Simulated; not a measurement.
TaP:

```
Ta P
1.0
    -1.66500    1.66500    5.69500
     1.66500   -1.66500    5.69500
     1.66500    1.66500   -5.69500
Ta P
2 2
Direct
  0.75000 0.25000 0.50000
  0.00000 0.00000 0.00000
  0.25000 0.75000 0.50000
  0.50000 0.50000 0.00000
```

Measurements of this composition are mostly on another form, of space group No. 109.

Base run:

* Program: an electronic-structure code
* Functional: PBEsol
* Potentials or basis: built-in PAW
* Cutoff: 420 eV (not typed: the program's choice for these potentials)
* k mesh: 11 × 11 × 11
* Occupations: gaussian, width 0.1 eV
* Spin: no spin polarisation

Its results: band gap on the k mesh none (metal or under the smearing width); pressure 12.5 GPa.

Problem. After a change of settings the same cell gave: band gap on the k mesh none (metal or under the smearing width); pressure 6.6 GPa. Which change was it?
A. functional from PBEsol to BLYP; occupations from gaussian, width 0.1 eV to fermi-dirac, width 0.1 eV
B. functional from PBEsol to RPBE
C. occupations from gaussian, width 0.1 eV to fermi-dirac, width 0.1 eV; dispersion from none to D3(BJ)

Solution. C.

Caveats: the PAW data sets come from PBE, with cores solved anew for the run's functional, which leaves a small shift of forces and pressure; pairwise dispersion overbinds metals, which lowers pressure and volume (some runs).

Time and hardware: 4 timed runs behind this (inputs of 4 atoms) took 12 to 17 s of wall time each, on one thread of Intel Xeon at 2.3 GHz. For example: RPBE single point, 12 s; BLYP single point, 12 s; PBEsol single point, 16 s. Each time covers all that its run computed. The hosts were shared, and the program was a development build.
